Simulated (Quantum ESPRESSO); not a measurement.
SnAu (Yuanjiangite):

```
Au Sn
1.0
     4.31400    0.00000    0.00000
    -2.15700    3.73603    0.00000
     0.00000    0.00000    5.51200
Au Sn
2 2
Cartesian
  0.0000 0.0000 2.7560
  0.0000 0.0000 0.0000
  2.1570 1.2453 4.1340
  0.0000 2.4907 1.3780
```

- Program: Quantum ESPRESSO 7.5
- Task: phonons
- Functional: LDA
- Potentials or basis: JTH 2.0 LDA
- Cutoff: 490 eV
- Density cutoff: 2939 eV
- k mesh: 6 × 6 × 4
- Occupations: cold, width 0.2 eV
- Spin: no spin polarisation
- Form of the LDA correlation: PW92
- Mixing beta: 0.5
- Most SCF iterations: 120
- SCF threshold: 8e-10 Ry

The cell and the atoms were relaxed first, to 21.81 Å³/atom (a = 4.261 Å, b = 4.261 Å, c = 5.548 Å, α = 90.00°, β = 90.00°, γ = 120.00°), and the response was taken there.

```
Au Sn
1.0
     4.26117    0.00000    0.00000
    -2.13058    3.69028    0.00000
     0.00000    0.00000    5.54778
Au Sn
2 2
Direct
  0.00000 0.00000 0.50000
  0.00000 0.00000 0.00000
  0.66667 0.33333 0.75000
  0.33333 0.66667 0.25000
```

Question: Where do the zone-centre optical modes lie?

Answer: E2u at 59 cm⁻¹ (silent); A2u at 97 cm⁻¹ (IR); E2g at 110 cm⁻¹ (Raman); B1g at 123 cm⁻¹ (silent); E1u at 141 cm⁻¹ (IR); B2u at 165 cm⁻¹ (silent).

Optical modes at Γ, degenerate ones joined:
| cm⁻¹ | components | symmetry | active in |
| --- | --- | --- | --- |
| 59 | 2 | E2u | silent |
| 97 | 1 | A2u | IR |
| 110 | 2 | E2g | Raman |
| 123 | 1 | B1g | silent |
| 141 | 2 | E1u | IR |
| 165 | 1 | B2u | silent |

Caveat: the mesh is thin for the phonons of a metal; the cutoff is low for these files, which shifts pressure and relaxed volume.

Cost: the LDA phonon run behind this took 27 min of wall time on one thread of Arm Neoverse V1. The host was shared with other jobs, which can slow a run.
